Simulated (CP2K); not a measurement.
**CaC2 under changes of volume**

One of the cells (15.974 Å³/atom); the others are scaled copies at fixed shape and fractional positions:

```
Ca C
1.0
     4.21148    0.00000    0.00000
     0.65784    4.15978    0.00000
    -2.43466   -2.07989    2.73551
Ca C
1 2
Direct
  0.00000 0.00000 0.00000
  0.40211 0.40211 0.00000
  0.59789 0.59789 0.00000
```

The cell comes from a database or a generator and needn't be the stable form of this composition.

```yaml
Program: CP2K 2026.2
Functional: PBEsol
Potentials_or_basis: POTENTIAL_UZH Ca GTH-PBE-q10, C GTH-PBE-q4; TZVP-MOLOPT-PBE-GTH basis
Density_cutoff: 6123 eV
k_mesh: 10 × 10 × 10
Occupations: fermi-dirac, width 0.05 eV
Spin: no spin polarisation
```

```csv
volume (Å³/atom),energy over the lowest point (meV/atom),pressure (GPa),gap on the mesh (eV),largest force (eV/Å)
15.016,16.92,6.2,1.08,2.925
15.335,6.88,3.9,1.12,2.244
15.655,1.38,1.7,1.17,1.603
15.974,0.00,-0.3,1.21,1.001
16.294,2.35,-2.1,1.25,0.435
16.613,?,?,?,?
16.933,16.94,-5.2,1.32,0.603
```

Question: What does the run at 16.613 Å³/atom give?

Answer: Energy over the lowest point 8.10 meV/atom; pressure -3.7 GPa; gap on the mesh 1.28 eV; largest force 0.100 eV/Å.

Worked out: A Birch-Murnaghan fit of order 3 (a polynomial in V^(-2/3)) to the other rows has its minimum at 15.93 Å³/atom with B0 = V·E''(V) = 95 GPa and B' = 3.8 at fixed shape and positions, which overstates the stiffness. It gives 8.10 meV/atom at 16.613 Å³/atom, against the run's 8.10, and -dE/dV = -3.7 GPa, against -3.7. A straight line through the other rows of the gap, of slope 2.02 eV per unit of ln V, gives 1.29 eV, against the run's 1.28.

Energies are extrapolated to zero smearing.

Caveats: the potentials were made for another functional, which shifts forces and pressure; the basis of atomic orbitals isn't converged, which shifts pressures, moduli and gaps.

A mesh can miss the band edges.

Cost: 7 timed runs behind this (PBEsol single point; inputs of 3 atoms) took 33 to 51 s of wall time each (median 35 s), on one thread of Arm Neoverse V2. Launch command: `OMP_NUM_THREADS=1 cp2k.psmp -i cac2_eos.inp -o cac2_eos.out`. The hosts were shared with other jobs, which can slow a run.
